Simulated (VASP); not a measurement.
# CdTe (P6_3mc) in VASP: a series of runs

Aim: see how the results for CdTe move with the level of theory and the settings. Levels: PBE, PBEsol. Tasks: single point.

All numbers are computed with VASP 6.6.1; they aren't measurements. Logs are shortened: lines on timing, memory, paths and dates and some standing lists are left out, and cuts for length are marked.

## 1. The cell of the first run

Symmetry: P6_3mc, No. 186, hexagonal system. Conventional cell: a = 4.890 Å, b = 4.890 Å, c = 7.567 Å, α = 90.00°, β = 90.00°, γ = 120.00°. Around Cd (site symmetry 3m) lie 1 Te at 2.33 Å. Te (site symmetry 3m) is surrounded by 1 Cd at 2.33 Å.

Measurements of this composition are mostly on another form, of space group No. 216.

## 2. Single point, PBE (strained and moved within a subgroup)

INCAR reads:

```
SYSTEM = CdTe
PREC = Accurate
ENCUT = 520
EDIFF = 1E-7
ISMEAR = 0
SIGMA = 0.05
LREAL = .FALSE.
LASPH = .TRUE.
NELM = 100
ALGO = Fast
ISIF = 2
LWAVE = .FALSE.
LCHARG = .TRUE.
GGA = PE
LELF = .TRUE.
LVHAR = .TRUE.
NBANDS = 26
```

KPOINTS reads:

```
regular mesh
0
G
  9 9 6
  0 0 0
```

POSCAR reads:

```
CdTe
1.0
    4.8898574892      0.0000000000      0.0000000000
   -2.4449287446      4.2347408065      0.0000000000
    0.0000000000      0.0000000000      7.5673089433
Cd Te
2 2
Direct
    0.3333333300      0.6666666700      0.0332487731
    0.6666666700      0.3333333300      0.5332487731
    0.3333333300      0.6666666700      0.3417512269
    0.6666666700      0.3333333300      0.8417512269
```

Potentials or basis: VASP PAW PBE potentials, release 64 (Cd, Te).

Launch:

```console
cat potpaw_PBE.64/Cd/POTCAR potpaw_PBE.64/Te/POTCAR > POTCAR
mpirun -np 1 vasp_std > vasp.out
```

OUTCAR:

```text
SYSTEM = CdTe
   PREC = Accurate
   ENCUT = 520
   EDIFF = 1E-7
   ISMEAR = 0
   LREAL = .FALSE.
   LASPH = .TRUE.
   NELM = 100
   ISIF = 2
   GGA = PE

 ion  position               nearest neighbor table
   1  0.333  0.667  0.033-   3 2.33   4 3.17   4 3.17   4 3.17
   2  0.667  0.333  0.533-   4 2.33   3 3.17   3 3.17   3 3.17
   3  0.333  0.667  0.342-   1 2.33   2 3.17   2 3.17   2 3.17
   4  0.667  0.333  0.842-   2 2.33   1 3.17   1 3.17   1 3.17

  LATTYP: Found a hexagonal cell.
 ALAT       =     4.8898574892
 C/A-ratio  =     1.5475520422

  Lattice vectors:

 A1 = (   4.8898574892,   0.0000000000,   0.0000000000)
 A2 = (  -2.4449287446,   4.2347408065,   0.0000000000)
 A3 = (   0.0000000000,   0.0000000000,   7.5673089433)

Analysis of symmetry for initial positions (statically):
=====================================================================
 Subroutine PRICEL returns:
 Original cell was already a primitive cell.

 Routine SETGRP: Setting up the symmetry group for a
 hexagonal supercell.

 Subroutine GETGRP returns: Found 12 space group operations
 (whereof  6 operations were pure point group operations)
 out of a pool of 24 trial point group operations.

The static configuration has the point symmetry C_3v.
 The point group associated with its full space group is C_6v.

Analysis of symmetry for dynamics (positions and initial velocities):
=====================================================================
 Subroutine PRICEL returns:
 Original cell was already a primitive cell.

 Routine SETGRP: Setting up the symmetry group for a
 hexagonal supercell.

 Subroutine GETGRP returns: Found 12 space group operations
 (whereof  6 operations were pure point group operations)
 out of a pool of 24 trial point group operations.

The dynamic configuration has the point symmetry C_3v.
 The point group associated with its full space group is C_6v.

 Subroutine INISYM returns: Found 12 space group operations
 (whereof  6 operations are pure point group operations),
 and found     1 'primitive' translations

----------------------------------------------------------------------------------------

                                     Primitive cell

  volume of cell :     156.6984

[... 90 lines left out ...]
   ENCUT  =  520.0 eV  38.22 Ry    6.18 a.u.   9.09  9.09 14.07*2*pi/ulx,y,z
   NELM   =    100;   NELMIN=  2; NELMDL= -5     # of ELM steps
   EDIFF  = 0.1E-06   stopping-criterion for ELM
   LREAL  =      F    real-space projection
   EDIFFG = 0.1E-05   stopping-criterion for IOM
   NSW    =      0    number of steps for IOM
   IBRION =     -1    ionic relax: 0-MD 1-quasi-New 2-CG
   NFREE  =      0    steps in history (QN), initial steepest desc. (CG)
   ISIF   =      2    stress and relaxation
   ISYM   =      2    0-nonsym 1-usesym 2-fastsym
   POTIM  = 0.5000    time-step for ionic-motion
   TEBEG  =    0.0;   TEEND  =   0.0 temperature during run
   PSTRESS=    0.0 pullay stress
   NELECT =      36.0000    total number of electrons
   NUPDOWN=      -1.0000    fix difference up-down
   EMIN   =  10.00;   EMAX   =-10.00  energy-range for DOS
   EFERMI =   0.00;   METHOD = LEGACY
   ISMEAR =     0;   SIGMA  =   0.05  broadening in eV -4-tet -1-fermi 0-gaus
   EFERMI_NEDOS =   21; number of points for ismear=-14 and -15
   IALGO  =     68    algorithm
   IMIX   =      4    mixing-type and parameters
     AMIX     =   0.40;   BMIX     =  1.00
     AMIX_MAG =   1.60;   BMIX_MAG =  1.00
  volume/ion in A,a.u.               =      39.17       264.36
  Fermi-wavevector in a.u.,A,eV,Ry     =   1.002661  1.894755 13.678335  1.005329
  Thomas-Fermi vector in A             =   2.135163
   LORBIT       =      0    0 simple, 1 ext, 2 COOP (PROOUT), +10 PAW based schemes
   GGA     = PE    functional components
   LHFCALC =     F    Hartree Fock is set to
   AEXX    =    0.0000 exact exchange contribution
   IVDW    =     0    specifies the selected vdW correction
   LEPSILON=     F    determine dielectric tensor
   LRPA    =     F    only Hartree local field effects (RPA)
 non-spin polarized calculation
 RMM-DIIS sequential band-by-band and
 Gauss-broadening in eV      SIGMA  =   0.05
  energy-cutoff  :      520.00
  volume of cell :      156.70
 maximum number of plane-waves:      4242
   NGX = 19   NGY = 19   NGZ = 29

 number of electron      36.0000013 magnetization

 Free energy of the ion-electron system (eV)
  ---------------------------------------------------
  ext. energy  EPLUGINS =         0.00000000
  ---------------------------------------------------
  free energy    TOTEN  =        -7.21963741 eV

  energy without entropy =       -7.21963741  energy(sigma->0) =       -7.21963741

 E-fermi :   1.5484     XC(G=0):  -7.9385

 val. band max:        1.3484797658   @ k =   0.0000   0.0000   0.0000
 cond. band min:       1.8487269702   @ k =   0.0000   0.0000   0.0000
 fundamental gap:      0.5002472044
 Fermi energy:         1.5484082356

 k-point     1 :       0.0000    0.0000    0.0000
  band No.  band energies     occupation
      1      -9.9608      2.00000
      2      -9.6348      2.00000
      3      -7.2240      2.00000
      4      -7.2240      2.00000
      5      -7.1362      2.00000
      6      -7.1199      2.00000
[... 685 lines left out ...]
     25       8.7522      0.00000
     26       8.9252      0.00000

 [... further k-points ...]

------------------------ aborting loop because EDIFF is reached ----------------------------------------

  FORCE on cell =-STRESS in cart. coord.  units (eV):
  Direction    XX          YY          ZZ          XY          YZ          ZX
  --------------------------------------------------------------------------------------
  -------------------------------------------------------------------------------------
  Total       -3.3301343     -3.3301343     22.0449222      0.0000000      0.0000000      0.0000000
  in kB      -34.0492722    -34.0492722    225.4003846      0.0000000      0.0000000      0.0000000
  external PRESSURE =      52.4339467 kB  Pullay stress =       0.0000000 kB

 VOLUME and BASIS-vectors are now :
 -----------------------------------------------------------------------------
  energy-cutoff  :      520.00
  volume of cell :      156.70
      direct lattice vectors                 reciprocal lattice vectors
     4.889857489  0.000000000  0.000000000     0.204504937  0.118070981  0.000000000
    -2.444928745  4.234740806  0.000000000     0.000000000  0.236141961  0.000000000
     0.000000000  0.000000000  7.567308943     0.000000000  0.000000000  0.132147373

 POSITION                                       TOTAL-FORCE (eV/Angst)
 -----------------------------------------------------------------------------------
     -0.00000      2.82316      0.25160         0.000000      0.000000     -5.777186
      2.44493      1.41158      4.03526        -0.000000      0.000000     -5.777186
     -0.00000      2.82316      2.58614        -0.000000      0.000000      5.777186
      2.44493      1.41158      6.36979         0.000000     -0.000000      5.777186
 -----------------------------------------------------------------------------------
    total drift:                               -0.000017      0.000010     -0.002091

  FREE ENERGIE OF THE ION-ELECTRON SYSTEM (eV)
  ---------------------------------------------------
  free  energy   TOTEN  =        -7.2196374115 eV

  energy  without entropy=       -7.2196374115  energy(sigma->0) =       -7.21963741
```

OSZICAR:

```text
N       E                     dE             d eps       ncg     rms          rms(c)
DAV:   1     0.221827041716E+03    0.22183E+03   -0.15670E+04  2496   0.118E+03
DAV:   2     0.317215475473E+01   -0.21865E+03   -0.21226E+03  2746   0.282E+02
DAV:   3    -0.783735426053E+01   -0.11010E+02   -0.10961E+02  2984   0.642E+01
DAV:   4    -0.798276254310E+01   -0.14541E+00   -0.14532E+00  3178   0.652E+00
DAV:   5    -0.798424368130E+01   -0.14811E-02   -0.14811E-02  2932   0.686E-01    0.102E+01
RMM:   6    -0.727698837730E+01    0.70726E+00   -0.12946E+00  2501   0.627E+00    0.723E+00
RMM:   7    -0.722490765435E+01    0.52081E-01   -0.44565E-01  2554   0.291E+00    0.203E+00
RMM:   8    -0.721953995582E+01    0.53677E-02   -0.28257E-02  2700   0.113E+00    0.701E-01
RMM:   9    -0.721952853889E+01    0.11417E-04   -0.60661E-03  2820   0.407E-01    0.198E-01
RMM:  10    -0.721956787818E+01   -0.39339E-04   -0.58749E-04  2927   0.159E-01    0.762E-02
RMM:  11    -0.721963729434E+01   -0.69416E-04   -0.23634E-04  2816   0.970E-02    0.340E-02
RMM:  12    -0.721963738775E+01   -0.93410E-07   -0.46720E-05  3133   0.378E-02    0.173E-02
RMM:  13    -0.721963805415E+01   -0.66640E-06   -0.56494E-06  3045   0.149E-02    0.178E-02
RMM:  14    -0.721963828273E+01   -0.22857E-06   -0.12081E-06  2798   0.710E-03    0.128E-02
RMM:  15    -0.721963733449E+01    0.94823E-06   -0.16290E-06  2769   0.620E-03    0.936E-03
RMM:  16    -0.721963741150E+01   -0.77004E-07   -0.20017E-07  2251   0.251E-03
   1 F= -.72196374E+01 E0= -.72196374E+01  d E =-.198315E-10
```

It took 82 s on 1 thread of Intel Xeon 6975P-C (Granite Rapids), shared host; peak memory 0.36 GiB.

What came out:

- Free energy: -7.2196 eV
- Pressure: 5.2 GPa
- Largest force: 5.777 eV/Å
- Band gap on the k mesh: 0.50 eV, direct

Forces in eV/Å, atoms in the order of the input:
```
Cd   0.000  0.000 -5.777
Cd   0.000  0.000 -5.777
Te   0.000  0.000  5.777
Te   0.000  0.000  5.777
```

Levels at points of the mesh, in eV from the valence-band top:
```
           k point  band 15  band 16  band 17  band 18  band 19  band 20  band 21  band 22
(0.00, 0.00, 0.00)    -1.00    -0.82     0.00     0.00     0.50     1.95     4.23     4.23
(0.00, 0.00, 0.50)    -0.55    -0.55    -0.55    -0.55     2.06     2.06     4.85     4.85
```

Caveat: spin-orbit coupling is left out, which moves the levels of the heavy elements; forces of over 1 eV/Å show positions far from the minimum, so gaps and moduli don't describe the material at rest.

## 3. Single point, PBEsol (functional PBEsol, strained and moved within the space group)

INCAR reads:

```
SYSTEM = CdTe
  PREC = Accurate
  ENCUT = 520
  EDIFF = 1E-6
  ISMEAR = 0
  SIGMA = 0.05
  LREAL = .FALSE.
  LASPH = .TRUE.
  NELM = 100
  ALGO = Fast
  ISIF = 2
  LWAVE = .FALSE.
  LCHARG = .FALSE.
  GGA = PS
  NBANDS = 26
```

KPOINTS is that of step 2.

POSCAR reads:

```
CdTe
1.0
    4.6525415456      0.0000000000      0.0000000000
   -2.3262707728      4.0292191706      0.0000000000
    0.0000000000      0.0000000000      8.3182771941
Cd Te
2 2
Direct
    0.3333333300      0.6666666700      0.0200950879
    0.6666666700      0.3333333300      0.5200950879
    0.3333333300      0.6666666700      0.3549049121
    0.6666666700      0.3333333300      0.8549049121
```

Potentials or basis: VASP PAW PBE potentials, release 64 (Cd, Te).

Launch:

```console
cat potpaw_PBE.64/Cd/POTCAR potpaw_PBE.64/Te/POTCAR > POTCAR
mpirun -np 1 vasp_std > vasp.out
```

It took 82 s on 1 thread of Intel Xeon 6975P-C (Granite Rapids), shared host; peak memory 0.37 GiB.

The run converged. Its results:

* Free energy: -10.4238 eV
* Pressure: -3.9 GPa
* Largest force: 0.820 eV/Å
* Band gap on the k mesh: none (metal or under the smearing width)

Forces on the atoms (eV/Å):
```
Cd   0.000  0.000 -0.820
Cd   0.000  0.000 -0.820
Te   0.000  0.000  0.820
Te   0.000  0.000  0.820
```

Stress tensor (GPa, compression positive):
```
-3.44  0.00  0.00
 0.00 -3.44  0.00
 0.00  0.00 -4.77
```

Levels at points of the mesh, in eV from the Fermi level:
```csv
k point,band 14,band 15,band 16,band 17,band 18,band 19,band 20,band 21,band 22,band 23
"(0.00, 0.00, 0.00)",-0.85,-0.62,-0.62,-0.14,-0.01,-0.01,2.08,4.43,4.56,4.56
"(0.00, 0.00, 0.50)",-3.24,-0.34,-0.34,-0.34,-0.34,1.89,1.89,4.57,4.57,5.03
```

Caveat: the PAW data sets were made with another functional, which shifts forces and pressure a little. Spin-orbit coupling is left out, which matters for the levels of Te.

## 4. Single point, PBE (Te replaced by Se, lengths x 0.962, strained and moved within the space group)

INCAR reads:

```
  ALGO = Fast
  EDIFF = 1E-6
  ENCUT = 520
  GGA = PE
  ISIF = 2
  ISMEAR = 0
  LASPH = T
  LCHARG = F
  LREAL = F
  LWAVE = F
  NBANDS = 26
  NELM = 100
  PREC = Accurate
  SIGMA = 0.1
```

KPOINTS reads:

```
k-points
0
Gamma
  6 6 4
```

POSCAR reads:

```
CdSe
1.0
    4.5391913263      0.0000000000      0.0000000000
   -2.2695956631      3.9310550012      0.0000000000
    0.0000000000      0.0000000000      7.3384000339
Cd Se
2 2
Direct
    0.3333333300      0.6666666700      0.0082567711
    0.6666666700      0.3333333300      0.5082567711
    0.3333333300      0.6666666700      0.3667432289
    0.6666666700      0.3333333300      0.8667432289
```

Potentials or basis: VASP PAW PBE potentials, release 64 (Cd, Se).

Launch:

```console
cat potpaw_PBE.64/Cd/POTCAR potpaw_PBE.64/Se/POTCAR > POTCAR
mpirun -np 1 vasp_std > vasp.out
```

Run time: 55 s. Hardware: 1 thread of Intel Xeon Platinum 8259CL at 2.50GHz (Skylake/Cascade Lake), shared host; peak memory 0.28 GiB.

It converged, with:

- Free energy: -10.8010 eV
- Pressure: -2.9 GPa
- Largest force: 0.524 eV/Å
- Band gap on the k mesh: 0.30 eV, direct

Forces in eV/Å, atoms in the order of the input:
```
Cd   0.000  0.000 -0.524
Cd   0.000  0.000 -0.524
Se   0.000  0.000  0.524
Se   0.000  0.000  0.524
```

Stress tensor (GPa, compression positive):
```
-3.76  0.00  0.00
 0.00 -3.76  0.00
 0.00  0.00 -1.24
```

Levels at points of the mesh, in eV from the valence-band top:
```csv
k point,band 16,band 17,band 18,band 19,band 20,band 21
"(0.00, 0.00, 0.00)",-0.19,0.00,0.00,0.30,2.16,5.73
"(0.50, 0.00, 0.00)",-1.43,-1.19,-0.46,2.86,3.28,4.67
"(0.00, 0.00, 0.50)",-0.35,-0.35,-0.35,2.12,2.12,5.69
"(0.50, 0.00, 0.50)",-1.16,-0.99,-0.99,2.70,2.70,4.87
```

## 5. The runs side by side

```tsv
level	potentials or basis	cell	k mesh	smearing	further INCAR settings	gap on the mesh (eV)	pressure (GPa)	largest force (eV/Å)
PBE	VASP PAW PBE potentials, release 64 (Cd, Te)	strained and moved within a subgroup	9 × 9 × 6	gaussian 0.05 eV	ALGO = Fast; EDIFF = 1e-07; NBANDS = 26	0.50	5.2	5.78
PBEsol	VASP PAW PBE potentials, release 64 (Cd, Te)	functional PBEsol, strained and moved within the space group	9 × 9 × 6	gaussian 0.05 eV	ALGO = Fast; EDIFF = 1e-06; NBANDS = 26	none	-3.9	0.82
PBE	VASP PAW PBE potentials, release 64 (Cd, Se)	Te replaced by Se, lengths x 0.962, strained and moved within the space group	6 × 6 × 4	gaussian 0.1 eV	ALGO = Fast; EDIFF = 1e-06; NBANDS = 26	0.30	-2.9	0.52
```

Alike in all rows: task single point; no spin polarisation; cutoff (eV) 520.

Caveats: spin-orbit coupling is left out, which moves the levels of the heavy elements (some runs); forces of over 1 eV/Å show positions far from the minimum, so gaps and moduli don't describe the material at rest (some runs); the PAW data sets were made with another functional, which shifts forces and pressure a little (some runs).

Absolute energies hang on the potentials; compare differences alone.
